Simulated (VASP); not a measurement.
The system is LaCu2Si2.

```
La Cu Si
1.0
    -2.07168    2.07168    4.94494
     2.07168   -2.07168    4.94494
     2.07168    2.07168   -4.94494
La Cu Si
1 2 2
Cartesian
  0.0000 0.0000 0.0000
  0.0000 2.0717 2.4725
  2.0717 0.0000 2.4725
  0.0000 0.0000 3.7248
  0.0000 0.0000 6.1651
```

The cell comes from a database or a generator and needn't be the stable form of this composition.

| Quantity | Value |
| --- | --- |
| Program | VASP 6.6.1 |
| Task | single point |
| Functional | PBE |
| Potentials or basis | VASP PAW PBE potentials, release 64 (La, Cu, Si) |
| Cutoff | 520 eV |
| k mesh | 9 × 9 × 9 |
| Occupations | fermi-dirac, width 0.05 eV |
| Spin | no spin polarisation |

On this cell: pressure 1.8 GPa; largest force 0.159 eV/Å; band gap on the k mesh none (metal or under the smearing width).

The same run follows on a disturbed copy (atoms moved at random, drawn with an rms of 0.05 Å):

```
CELL_PARAMETERS angstrom
-2.07168 2.07168 4.94494
2.07168 -2.07168 4.94494
2.07168 2.07168 -4.94494
ATOMIC_POSITIONS crystal
La 0.99523 0.99711 0.99575
Cu 0.75057 0.25342 0.49941
Cu 0.25895 0.75404 0.50780
Si 0.38099 0.37355 0.99788
Si 0.62813 0.61623 0.00097
```

**Question.** What changes?

**Answer.** The energy (extrapolated to zero smearing) moves by +2.5 meV/atom; pressure 1.8 GPa; largest force 0.302 eV/Å; band gap on the k mesh none (metal or under the smearing width).

Forces on the atoms (eV/Å):
```
La  -0.062  0.209  0.209
Cu  -0.109  0.068 -0.177
Cu  -0.119 -0.038 -0.200
Si   0.144 -0.136 -0.004
Si   0.146 -0.103  0.172
```

Stress tensor (GPa, compression positive):
```
 1.76 -0.02  0.03
-0.02  1.71 -0.13
 0.03 -0.13  2.08
```

Timing: of two timed runs behind this (PBE single point; inputs of 5 atoms), the shorter took 5.6 min of wall time and the longer 33 min, on one MPI rank of AMD EPYC 9R45 (Zen 5). Launch command: `mpirun -np 1 vasp_std > vasp.out`. The hosts were shared with other jobs, which can slow a run.
